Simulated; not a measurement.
LiBe: which arrangement of Li and Be?

All numbers below come from an electronic-structure code, DFT PBE, scalar-relativistic, plane waves, PAW. Settings: cutoff 420 eV, Γ-centred meshes spaced at most about 0.3 Å⁻¹, and about 0.25 Å⁻¹ or finer for metals (2π included), Gaussian smearing. No spin polarisation.

All energies are static (0 K, no zero-point motion). Each row is a relaxed arrangement of Li and Be on shared sites of the hcp type. The column n gives the unlike atoms among the 12 nearest shared sites, averaged over those sites; energies count from the lowest row.

| row | space group | source | atoms | n (of 12) | V (Å³/atom) | gap on mesh (eV) | ΔE (meV/atom) |
| --- | --- | --- | --- | --- | --- | --- | --- |
| 1 | P-3m1 (No. 164) | invented | 4 | 3.00 | 11.19 | 0 | 0.0 |
| 2 | P1 (No. 1) | invented | 2 | 6.00 | 10.80 | 0 | 16.2 |
| 3 | P-6m2 (No. 187) | invented | 2 | 6.00 | 10.81 | 0 | ? |

The cell of row 3:

```
CELL_PARAMETERS angstrom
2.39412 0.00000 0.00000
-1.19706 2.07336 0.00000
0.00000 0.00000 4.35652
ATOMIC_POSITIONS crystal
Li 0.00000 0.00000 0.00000
Be 0.66667 0.33333 0.50000
```

Problem. Estimate the missing energy, and say where the row ranks.

Solution. 28.1 meV/atom, above row 2, the highest. The energy rises with n on the whole, though n alone doesn't fix it. Rows 2 and 3 share n and still differ by 11.9 meV/atom, so farther pairs, strain or a change of electronic state count too. Row 3: Li is surrounded by 6 Li at 2.39 Å and 6 Be at 2.58 Å; Be has 6 Be at 2.39 Å and 6 Li at 2.58 Å.

For metals, differences of a few meV/atom aren't resolved. The one arrangement computed on the fcc type lies 23 meV/atom higher than the lowest row. The lowest form computed is outside the table: Pmmn, 102 meV/atom below the lowest row. Only small cells were tried. Some types were kept out of the candidates beforehand, so the set may lack a known form.
